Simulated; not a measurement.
The system is NiS.

```xyz
4
Lattice="3.4250 0.0000 0.0000 -1.7125 2.9661 0.0000 0.0000 0.0000 5.3400" Properties=species:S:1:pos:R:3 pbc="T T T"
Ni    0.0000    0.0000    2.6700
Ni    0.0000    0.0000    0.0000
S     1.7125    0.9887    4.0050
S     0.0000    1.9774    1.3350
```

Program: an electronic-structure code. Alike in all runs: potentials or basis built-in PAW; spin collinear, ferromagnetic start; cell as given; smearing fermi-dirac 0.05 eV.

Q: Order these runs on this cell by their pressure, lowest first.
A. level LDA+U; U Ni d U = 2 eV; k mesh 9 × 9 × 5; cutoff (eV) 420; points for each segment of the path 14; hubbard projectors ortho-atomic (the default); double counting fll (the default)
B. level PBE; k mesh 7 × 7 × 4; cutoff (eV) 420
C. level r2SCAN; k mesh 9 × 9 × 5; cutoff (eV) 500; points for each segment of the path 14

A: A (-9.4 GPa), B (-1.8 GPa), C (4.2 GPa).

Caveats: the starting moments weren't kept; the magnetic or orbital state may not be the lowest (some runs); the PAW data sets come from PBE, with cores solved anew for the run's functional, which leaves a small shift of forces and pressure (some runs).

Wall time of the runs with 4 atoms in the input: PBE single point, 22 s; LDA+U band structure, 57 s; r2SCAN band structure, 1.7 min. They ran on 2 threads of Arm Neoverse V1. The times give a sense of scale, and aren't a controlled comparison. The hosts were shared with other jobs. The program was a development build.
